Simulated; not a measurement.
EuP (Fm-3m): majority and minority states

The source of the geometry is a structure from the Materials Project; atoms and cell stay fixed.

Functional, mesh and filling: PBE, 8×8×8 k mesh, Fermi–Dirac smearing of 0.05 eV. LAPW is all-electron LAPW. Site moments are integrated in spheres about the atoms. DFT+U (Dudarev's form): U = 3.0 eV on Eu f.

The input and its command:

```yaml
crystal:
  lattice:
    - [0.0, 2.9580733393, 2.9580733393]
    - [2.9580733393, 0.0, 2.9580733393]
    - [2.9580733393, 2.9580733393, 0.0]
  atoms:
    - { symbol: Eu, position: [0.0, 0.0, 0.0], spin: 7.0 }
    - { symbol: P, position: [0.5, 0.5, 0.5] }
magnetization:
  spin_polarized: true
kpoints:
  mp_grid: { grid: [8, 8, 8] }
scf:
  occupations: { method: fermi_dirac, width: 0.05 }
hamiltonian:
  xc: pbe
  pseudopotentials: { kind: all_electron, lapw: { basis_error: 0.0005 } }
  hubbard: { sites: [{ species: Eu, l: f, u_eff: 3 }] }
output:
  forces: true
  stress: true
  eigenvalues: true
  hubbard: { sites: [{ species: Eu, l: f }] }
  populations: true
  dos: { projected: true, de: 0.1, e_range: [-10, 8] }
```

Command: `dft run input.yaml --threads 1 --pin off --max-ram 3072MiB --backend cpu --events-out ev --progress --plain --runs-dir out`

Density of states, smoothed by a Gaussian of 0.15 eV:

| E − E_F (eV) | majority (states/eV/cell) | minority (states/eV/cell) |
| --- | --- | --- |
| -7.00 | 0.00 | 0.00 |
| -6.60 | 0.00 | 0.00 |
| -6.20 | 0.00 | 0.00 |
| -5.80 | 0.00 | 0.00 |
| -5.40 | 0.00 | 0.00 |
| -5.00 | 0.00 | 0.00 |
| -4.60 | 0.00 | 0.00 |
| -4.20 | 0.00 | 0.00 |
| -3.80 | 0.00 | 0.00 |
| -3.40 | 0.00 | 0.00 |
| -3.00 | 0.02 | 0.01 |
| -2.60 | 0.31 | 0.19 |
| -2.20 | 0.85 | 0.63 |
| -1.80 | 0.89 | 0.87 |
| -1.40 | 0.68 | 0.59 |
| -1.00 | 5.77 | 1.49 |
| -0.60 | 11.42 | 2.17 |
| -0.20 | 3.69 | 1.09 |
| 0.20 | 1.23 | 0.37 |
| 0.60 | 0.56 | 0.05 |
| 1.00 | 0.15 | 0.00 |
| 1.40 | 0.07 | 0.02 |
| 1.80 | 0.13 | 0.10 |
| 2.20 | 0.22 | 0.18 |
| 2.60 | 0.33 | 0.26 |
| 3.00 | 0.46 | 0.38 |
| 3.40 | 0.55 | 0.52 |
| 3.80 | 0.71 | 0.59 |
| 4.20 | 0.77 | 0.67 |

Q: What spin moment does the cell carry?

A: 6.42 μB. Site moments (μB): Eu1 6.65, P2 -0.19.

Löwdin populations of d and f shells (filled inner shells left out):

| shell | up | down |
| --- | --- | --- |
| Eu1 5d | 0.91 | 0.86 |
| Eu1 4f | 6.69 | 0.02 |

Further occupied bands lie below the window, the nearest with its top at -7.8 eV.

Spin–orbit coupling is left out although heavy atoms are present. With open f shells a run can end in a state that isn't the lowest. These are results for the start and cell typed. The real compound can order otherwise, in a larger cell, or not at all, since semilocal functionals at zero temperature often overstate magnetism.

The run behind this (2 atoms in its input) took 14 min (wall time) on one thread of Arm Neoverse V1, with a peak memory of 0.93 GiB. The host was shared with other jobs. The program was a development build.
